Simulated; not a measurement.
## GeH₄ on several surfaces: where does it stick?

Plane-wave DFT, PBE+D3(BJ), scalar-relativistic PAW potentials, cutoff 420 eV, no spin-orbit coupling; no spin polarisation. One GeH₄ on the relaxed slab of each surface, relaxed from 2 to 3 starts; the lowest end is kept. E_ads counts from the clean slab and the free molecule, negative is bound, no zero-point or thermal terms.

| surface | area per molecule (Å²) | slab thickness (Å) |
| --- | --- | --- |
| Ta (Im-3m)(110), top plane Ta | 31 | 4.6 |
| ZnO (P6_3mc)(100), top plane ZnO | 34 | 6.6 |
| W (Im-3m)(110), top plane W | 28 | 4.5 |
| BN (P6_3/mmc)(001), top plane BN | 49 | 3.3 |
| ZnS (P6_3mc)(100), top plane ZnS | 47 | 4.4 |

**Question.** Order the surfaces by binding, and say what becomes of the molecule.

**Answer.**
```csv
surface,E_ads (eV),ends as,lowest atom over the slab (Å)
"Ta (Im-3m)(110), top plane Ta",-4.80,GeH + H + H + H,0.87
"W (Im-3m)(110), top plane W",-4.45,GeH + H + H + H,1.04
"ZnO (P6_3mc)(100), top plane ZnO",-0.50,one piece,1.56
"ZnS (P6_3mc)(100), top plane ZnS",-0.37,one piece,1.48
"BN (P6_3/mmc)(001), top plane BN",-0.23,one piece,2.90
```

**Question.** What does that mean for selective growth or etching at 400 K?

**Answer.** Where it stays in one piece the residence time is τ = 10⁻¹³ s × exp(−E_ads/k_BT): ZnO (P6_3mc)(100), top plane ZnO 10^-7 s, ZnS (P6_3mc)(100), top plane ZnS 10^-8 s, BN (P6_3/mmc)(001), top plane BN 10^-10 s. Where it came apart without a barrier in the relaxation, the energy is that of a reaction, and the way back is recombination. The spread of 4.57 eV between the strongest and the weakest surface is 133 k_BT, which favours Ta (Im-3m)(110), top plane Ta. Selectivity in a process also hangs on barriers, coverage, defects and the groups that really cover the surface; few starts were tried, so lower ends can exist.

Spin-orbit coupling, left out, matters for the members with heavy elements. Slabs are thin, meshes coarse (errors of a tenth or two of an eV), and their faces ideal or simply closed, not reconstructed as in a reactor.

Cost: about 440 core-minutes for the runs cited, on Intel Xeon Platinum 8488C (Sapphire Rapids), Intel Xeon Platinum 8259CL (Skylake/Cascade Lake), AMD EPYC 9R45 (Zen 5) and other processors (shared hosts).